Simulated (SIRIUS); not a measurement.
# B2W (P6/mmm) in SIRIUS: equation of state, part 4 of 4

SIRIUS 7.12.0.

**7. Equation of state, PBE, 8.51 Å³/atom (volume scaled by 1.06)**

The input, sirius.json:

```json
{
  "control": {
    "processing_unit": "cpu",
    "std_evp_solver_name": "lapack",
    "gen_evp_solver_name": "lapack",
    "verbosity": 2,
    "print_forces": false,
    "ortho_rf": true,
    "use_second_variation": true,
    "rmt_max": 3.0,
    "num_bands_to_print": 24,
    "save_wf": true
  },
  "parameters": {
    "electronic_structure_method": "full_potential_lapwlo",
    "xc_functionals": ["XC_GGA_X_PBE", "XC_GGA_C_PBE"],
    "core_relativity": "dirac",
    "valence_relativity": "iora",
    "num_fv_states": 29,
    "smearing": "fermi_dirac",
    "smearing_width": 0.0018374661,
    "pw_cutoff": 21,
    "gk_cutoff": 4.11,
    "lmax_apw": 11,
    "lmax_rho": 8,
    "lmax_pot": 8,
    "num_mag_dims": 0,
    "auto_rmt": 0,
    "ngridk": [10, 10, 9],
    "shiftk": [0, 0, 0],
    "num_dft_iter": 80,
    "energy_tol": 1e-07,
    "density_tol": 1e-05,
    "use_symmetry": true
  },
  "settings": {"tol_ne": 1e-10},
  "iterative_solver": {"type": "exact"},
  "mixer": {"type": "anderson", "beta": 0.5, "max_history": 8},
  "unit_cell": {
    "lattice_vectors": [[5.8189027423, 0.0, 0.0], [-2.9094513713, 5.0393175969, 0.0], [0.0, 0.0, 5.876706412]],
    "atom_types": ["B", "W"],
    "atom_files": {"B": "B.json", "W": "W.json"},
    "atoms": {"B": [[0.6666666667, 0.3333333333, 0.5], [0.3333333333, 0.6666666667, 0.5]], "W": [[0.0, 0.0, 0.0]]}
  }
}
```

The input, B.json:

```json
{
  "name": "boron",
  "symbol": "B",
  "number": 5,
  "mass": 10.811,
  "rmin": 1e-06,
  "rmt": 1.58,
  "nrmt": 800,
  "rinf": 17.81,
  "core": "",
  "valence": [
    {"basis": [{"enu": 0.37, "dme": 0, "n": 0, "auto": 0}, {"enu": 0.37, "dme": 1, "n": 0, "auto": 0}]},
    {"l": 0, "n": 1, "basis": [{"enu": 0.4159, "dme": 0, "n": 0, "auto": 0}]},
    {"l": 1, "n": 2, "basis": [{"enu": 0.47, "dme": 0, "n": 0, "auto": 0}]},
    {"l": 2, "n": 3, "basis": [{"enu": 0.47, "dme": 0, "n": 0, "auto": 0}]},
    {"l": 3, "n": 4, "basis": [{"enu": 0.47, "dme": 0, "n": 0, "auto": 0}]}
  ],
  "lo": [
    {
      "l": 0,
      "basis": [{"enu": 0.4159, "dme": 0, "n": 0, "auto": 0}, {"enu": 0.4159, "dme": 1, "n": 0, "auto": 0}]
    },
    {
      "l": 0,
      "basis": [{"enu": 0.4159, "dme": 1, "n": 0, "auto": 0}, {"enu": 0.4159, "dme": 2, "n": 0, "auto": 0}]
    },
    {
      "l": 0,
      "basis": [{"enu": -5.9564, "dme": 0, "n": 1, "auto": 1}, {"enu": -5.9564, "dme": 1, "n": 1, "auto": 1}]
    },
    {
      "l": 0,
      "basis": [{"enu": 0.4159, "dme": 0, "n": 0, "auto": 0}, {"enu": 5.2228, "dme": 0, "n": 0, "auto": 0}]
    },
    {"l": 1, "basis": [{"enu": 0.47, "dme": 0, "n": 0, "auto": 0}, {"enu": 0.47, "dme": 1, "n": 0, "auto": 0}]},
    {"l": 1, "basis": [{"enu": 0.47, "dme": 1, "n": 0, "auto": 0}, {"enu": 0.47, "dme": 2, "n": 0, "auto": 0}]},
    {"l": 1, "basis": [{"enu": 0.47, "dme": 0, "n": 0, "auto": 0}, {"enu": 5.998, "dme": 0, "n": 0, "auto": 0}]},
    {"l": 2, "basis": [{"enu": 0.47, "dme": 0, "n": 0, "auto": 0}, {"enu": 0.47, "dme": 1, "n": 0, "auto": 0}]},
    {"l": 2, "basis": [{"enu": 0.47, "dme": 1, "n": 0, "auto": 0}, {"enu": 0.47, "dme": 2, "n": 0, "auto": 0}]},
    {"l": 2, "basis": [{"enu": 0.47, "dme": 0, "n": 0, "auto": 0}, {"enu": 6.719, "dme": 0, "n": 0, "auto": 0}]},
    {"l": 3, "basis": [{"enu": 0.47, "dme": 0, "n": 0, "auto": 0}, {"enu": 0.47, "dme": 1, "n": 0, "auto": 0}]}
  ],
  "free_atom": [... radial grid and density of the free atom, the start of the SCF ...]
}
```

The input, W.json:

```json
{
  "name": "tungsten",
  "symbol": "W",
  "number": 74,
  "mass": 183.84,
  "rmin": 1e-06,
  "rmt": 2.4,
  "nrmt": 800,
  "rinf": 14.93,
  "core": "1s2s2p3s3p3d4s4p4d",
  "valence": [
    {"basis": [{"enu": 0.37, "dme": 0, "n": 0, "auto": 0}, {"enu": 0.37, "dme": 1, "n": 0, "auto": 0}]},
    {"l": 0, "n": 1, "basis": [{"enu": 0.47, "dme": 0, "n": 0, "auto": 0}]},
    {"l": 1, "n": 2, "basis": [{"enu": 0.47, "dme": 0, "n": 0, "auto": 0}]},
    {"l": 2, "n": 3, "basis": [{"enu": 0.47, "dme": 0, "n": 0, "auto": 0}]},
    {"l": 3, "n": 4, "basis": [{"enu": 0.47, "dme": 0, "n": 0, "auto": 0}]},
    {"l": 4, "n": 5, "basis": [{"enu": 0.47, "dme": 0, "n": 0, "auto": 0}]}
  ],
  "lo": [
    {"l": 0, "basis": [{"enu": 0.47, "dme": 0, "n": 0, "auto": 0}, {"enu": 0.47, "dme": 1, "n": 0, "auto": 0}]},
    {
      "l": 0,
      "basis": [{"enu": -2.2575, "dme": 0, "n": 5, "auto": 1}, {"enu": -2.2575, "dme": 1, "n": 5, "auto": 1}]
    },
    {
      "l": 0,
      "basis": [{"enu": -2.2575, "dme": 1, "n": 5, "auto": 1}, {"enu": 0.47, "dme": 0, "n": 0, "auto": 0}]
    },
    {"l": 0, "basis": [{"enu": 0.47, "dme": 0, "n": 0, "auto": 0}, {"enu": 3.2478, "dme": 0, "n": 0, "auto": 0}]},
    {"l": 1, "basis": [{"enu": 0.47, "dme": 0, "n": 0, "auto": 0}, {"enu": 0.47, "dme": 1, "n": 0, "auto": 0}]},
    {
      "l": 1,
      "basis": [{"enu": -0.9474, "dme": 0, "n": 5, "auto": 1}, {"enu": -0.9474, "dme": 1, "n": 5, "auto": 1}]
    },
    {
      "l": 1,
      "basis": [{"enu": -0.9474, "dme": 1, "n": 5, "auto": 1}, {"enu": 0.47, "dme": 0, "n": 0, "auto": 0}]
    },
    {"l": 1, "basis": [{"enu": 0.47, "dme": 0, "n": 0, "auto": 0}, {"enu": 3.6644, "dme": 0, "n": 0, "auto": 0}]},
    {"l": 2, "basis": [{"enu": 0.47, "dme": 0, "n": 0, "auto": 0}, {"enu": 0.47, "dme": 1, "n": 0, "auto": 0}]},
    {"l": 2, "basis": [{"enu": 0.47, "dme": 1, "n": 0, "auto": 0}, {"enu": 0.47, "dme": 2, "n": 0, "auto": 0}]},
    {"l": 2, "basis": [{"enu": 0.47, "dme": 0, "n": 0, "auto": 0}, {"enu": 3.1783, "dme": 0, "n": 0, "auto": 0}]},
    {"l": 3, "basis": [{"enu": 0.47, "dme": 0, "n": 0, "auto": 0}, {"enu": 0.47, "dme": 1, "n": 0, "auto": 0}]},
    {
      "l": 3,
      "basis": [{"enu": -0.5962, "dme": 0, "n": 4, "auto": 1}, {"enu": -0.5962, "dme": 1, "n": 4, "auto": 1}]
    },
    {
      "l": 3,
      "basis": [{"enu": -0.5962, "dme": 1, "n": 4, "auto": 1}, {"enu": 0.47, "dme": 0, "n": 0, "auto": 0}]
    },
    {"l": 3, "basis": [{"enu": 0.47, "dme": 0, "n": 0, "auto": 0}, {"enu": 4.4978, "dme": 0, "n": 0, "auto": 0}]},
    {"l": 4, "basis": [{"enu": 0.47, "dme": 0, "n": 0, "auto": 0}, {"enu": 0.47, "dme": 1, "n": 0, "auto": 0}]},
    {"l": 4, "basis": [{"enu": 0.47, "dme": 0, "n": 0, "auto": 0}, {"enu": 3.8033, "dme": 0, "n": 0, "auto": 0}]}
  ],
  "free_atom": [... radial grid and density of the free atom, the start of the SCF ...]
}
```

The input, sirius_start.json:

```json
{
  "control": {
    "processing_unit": "cpu",
    "std_evp_solver_name": "lapack",
    "gen_evp_solver_name": "lapack",
    "verbosity": 1,
    "print_forces": false,
    "ortho_rf": true,
    "use_second_variation": true,
    "rmt_max": 3.0,
    "num_bands_to_print": 24,
    "save_wf": false
  },
  "parameters": {
    "electronic_structure_method": "full_potential_lapwlo",
    "xc_functionals": ["XC_LDA_X", "XC_LDA_C_PW"],
    "core_relativity": "dirac",
    "valence_relativity": "iora",
    "num_fv_states": 29,
    "smearing": "fermi_dirac",
    "smearing_width": 0.0055123983,
    "pw_cutoff": 21,
    "gk_cutoff": 3.29,
    "lmax_apw": 11,
    "lmax_rho": 8,
    "lmax_pot": 8,
    "num_mag_dims": 0,
    "auto_rmt": 0,
    "ngridk": [4, 4, 4],
    "shiftk": [0, 0, 0],
    "num_dft_iter": 30,
    "energy_tol": 0.01,
    "density_tol": 0.05,
    "use_symmetry": true
  },
  "settings": {"tol_ne": 1e-10},
  "iterative_solver": {"type": "exact"},
  "mixer": {"type": "anderson", "beta": 0.5, "max_history": 8},
  "unit_cell": {
    "lattice_vectors": [[5.8189027423, 0.0, 0.0], [-2.9094513713, 5.0393175969, 0.0], [0.0, 0.0, 5.876706412]],
    "atom_types": ["B", "W"],
    "atom_files": {"B": "B.json", "W": "W.json"},
    "atoms": {"B": [[0.6666666667, 0.3333333333, 0.5], [0.3333333333, 0.6666666667, 0.5]], "W": [[0.0, 0.0, 0.0]]}
  }
}
```

Potentials or basis: all-electron FP-LAPW, apw+lo standard.

The run is started by

```
OMP_NUM_THREADS=1 sirius.scf --input=sirius_start.json --output=start.json
OMP_NUM_THREADS=1 sirius.scf --input=sirius.json --output=output.json --task=1
```

Standard output:

```text
[info] SIRIUS version : 7.12.0
[info] number of MPI ranks           : 1
[info] MPI grid                      : 1 1
[info] maximum number of OMP threads : 1
[fft] FFT context for density and potential
[fft] =====================================
[fft]   plane wave cutoff                     : 21
[fft]   grid size                             : 45 45 45   total : 91125
[fft]   grid limits                           : -22 22   -22 22   -22 22
[fft]   number of G-vectors within the cutoff : 26985
[fft]   number of G-shells                    : 1386
[fft] FFT context for coarse grid
[fft] =====================================
[fft]   plane wave cutoff                     : 8.22
[fft]   grid size                             : 18 18 18   total : 5832
[fft]   grid limits                           : -8 9   -8 9   -8 9
[fft]   number of G-vectors within the cutoff : 1629
[fft]   number of G-shells                    : 112
[unit cell] lattice vectors
[unit cell]   a1 :       5.8189027423      0.0000000000      0.0000000000
[unit cell]   a2 :      -2.9094513713      5.0393175969      0.0000000000
[unit cell]   a3 :       0.0000000000      0.0000000000      5.8767064120
[unit cell] reciprocal lattice vectors
[unit cell]   b1 :       1.0797886793      0.6234162847     -0.0000000000
[unit cell]   b2 :       0.0000000000      1.2468325694      0.0000000000
[unit cell]   b3 :       0.0000000000     -0.0000000000      1.0691678070
[unit cell] unit cell volume :       172.32441916 [a.u.^3]
[unit cell] 1/sqrt(omega)    :         0.07617748
[unit cell] MT volume        :        90.94962673 (52.78%)
[unit cell] IT volume        :        81.37479243 (47.22%)
[unit cell] number of atom types : 2
[unit cell] type id : 0 symbol :  B mt_radius :   1.580000 num_atoms : 2
[unit cell] type id : 1 symbol :  W mt_radius :   2.400000 num_atoms : 1
[unit cell] total number of atoms : 3
[unit cell] number of symmetry classes : 2
[... 418 lines left out ...]
[diagonalize] ik:   66   -5.837632   -5.837364   -2.179367   -0.876947   -0.870872   -0.863495   -0.500386   -0.500224   -0.500153   -0.500022   -0.500012   -0.499255   -0.499233    0.121928    0.262208    0.295249    0.337019    0.382289    0.601288    0.642359    0.658487    0.736795    0.830057    0.846584
[diagonalize] ik:   67   -5.837582   -5.837415   -2.179164   -0.876219   -0.873008   -0.865592   -0.500350   -0.500189   -0.500176   -0.500056   -0.499997   -0.499378   -0.499130    0.133851    0.223688    0.315420    0.342397    0.374275    0.639603    0.665643    0.696690    0.754475    0.786019    0.824766
[diagonalize] ik:   68   -5.837551   -5.837448   -2.179087   -0.875940   -0.873748   -0.866461   -0.500343   -0.500191   -0.500135   -0.500083   -0.500006   -0.499424   -0.499089    0.141745    0.206289    0.315111    0.344841    0.384843    0.646604    0.690221    0.706275    0.739413    0.779641    0.799077
[diagonalize] ik:   69   -5.837532   -5.837467   -2.179058   -0.875834   -0.872061   -0.868807   -0.500295   -0.500164   -0.500132   -0.500104   -0.500044   -0.499465   -0.499076    0.153337    0.187716    0.319021    0.365614    0.368378    0.642889    0.710683    0.716809    0.730222    0.774883    0.777326
[generate_core_charge_density] atom class : 0
[generate_core_charge_density] atom class : 1
[generate_core_charge_density]   n,l,k : 1 0 1  energy :       -2549.76452459
[generate_core_charge_density]   n,l,k : 2 0 1  energy :        -439.19953480
[generate_core_charge_density]   n,l,k : 2 1 1  energy :        -419.92139346
[generate_core_charge_density]   n,l,k : 2 1 2  energy :        -370.19994777
[generate_core_charge_density]   n,l,k : 3 0 1  energy :        -100.59693230
[generate_core_charge_density]   n,l,k : 3 1 1  energy :         -92.02149920
[generate_core_charge_density]   n,l,k : 3 1 2  energy :         -81.26896625
[generate_core_charge_density]   n,l,k : 3 2 2  energy :         -66.85139891
[generate_core_charge_density]   n,l,k : 3 2 3  energy :         -64.51330149
[generate_core_charge_density]   n,l,k : 4 0 1  energy :         -20.18500520
[... 28 lines left out ...]
[find] valence_eval_sum               :     -35.36884056
[find] core_eval_sum                  :   -9872.75312493
[find] kinetic energy                 :   18263.86125904
[find] enuc                           :  -20278.21716315
[find] <rho|V^{XC}>                   :    -436.41006366
[find] <rho|E^{XC}>                   :    -333.69963524
[find] <mag|B^{XC}>                   :       0.00000000
[find] <rho|V^{H}>                    :  -27735.57316088
[find] smearing (-TS)                 :      -0.00037799
[find] SCF correction                 :       0.00005577
[find] Total energy                   :  -16215.84206402 (Ha),  -32431.68412804 (Ry)
[find] Free energy (E-TS)             :  -16215.84244201 (Ha),  -32431.68488402 (Ry)
[find] band gap (eV)                  :       0.00000000
[find] Efermi                         :       0.59748819
[find] iteration : 7, RMS (target) : 3.8469e-06 (1.0000e-05) , energy difference (target) : -1.3533e-09 (1.0000e-07)
[find] converged after 8 SCF iterations!
[find] Charges and magnetic moments
[find] --------------------------------------------------------------------------------
[find] atom      charge    core leakage
[find] --------------------------------------------------------------------------------
[find]    0    3.600503    0.000000e+00
[find]    1    3.600503    0.000000e+00
[find]    2   71.872838    2.260159e-06
[find] total core leakage    : 2.26015893e-06
[find] interstitial charge   : 4.926151
[find] total charge          : 83.999995
[find] Energy
[find] --------------------------------------------------------------------------------
[find] valence_eval_sum               :     -35.36884056
[find] core_eval_sum                  :   -9872.75312493
[find] kinetic energy                 :   18263.86125904
[find] enuc                           :  -20278.21716315
[find] <rho|V^{XC}>                   :    -436.41006366
[find] <rho|E^{XC}>                   :    -333.69963524
[find] <mag|B^{XC}>                   :       0.00000000
[find] <rho|V^{H}>                    :  -27735.57316088
[find] smearing (-TS)                 :      -0.00037799
[find] SCF correction                 :       0.00005577
[find] Total energy                   :  -16215.84206402 (Ha),  -32431.68412804 (Ry)
[find] Free energy (E-TS)             :  -16215.84244201 (Ha),  -32431.68488402 (Ry)
[find] band gap (eV)                  :       0.00000000
[find] Efermi                         :       0.59748819
```

It took 1.9 min on 1 thread of Arm Neoverse V2, shared host; peak memory 0.63 GiB.

What came out:

```
Free energy                                       : -441255.5520 eV
Band gap on the k mesh                            : none (metal or under the smearing width)
All electrons inside the program's atomic spheres : W 71.87; B 3.60 (radii B 1.58, W 2.4 bohr)
```

**8. Equation of state, PBE**

Potentials or basis: all-electron FP-LAPW, apw+lo standard.

This step only gathers the single runs of the series.

What came out:

```
Equilibrium volume                        : 8.82 Å³/atom (rough: see the caveat)
Bulk modulus at fixed shape and positions : 331 GPa (rough)
```

Energy against volume, from the lowest point:
```
volume (Å³/atom)  energy (meV/atom)
           7.548             234.02
           7.709             169.54
           7.870             116.57
           8.030              74.00
           8.191              40.91
           8.351              16.53
           8.512               0.00
```

Caveat: the minimum lies near or beyond the end of the volumes run; the cell was scaled at fixed shape and fractional positions, which overstates the stiffness of a crystal with free parameters, most of all of layers and chains.
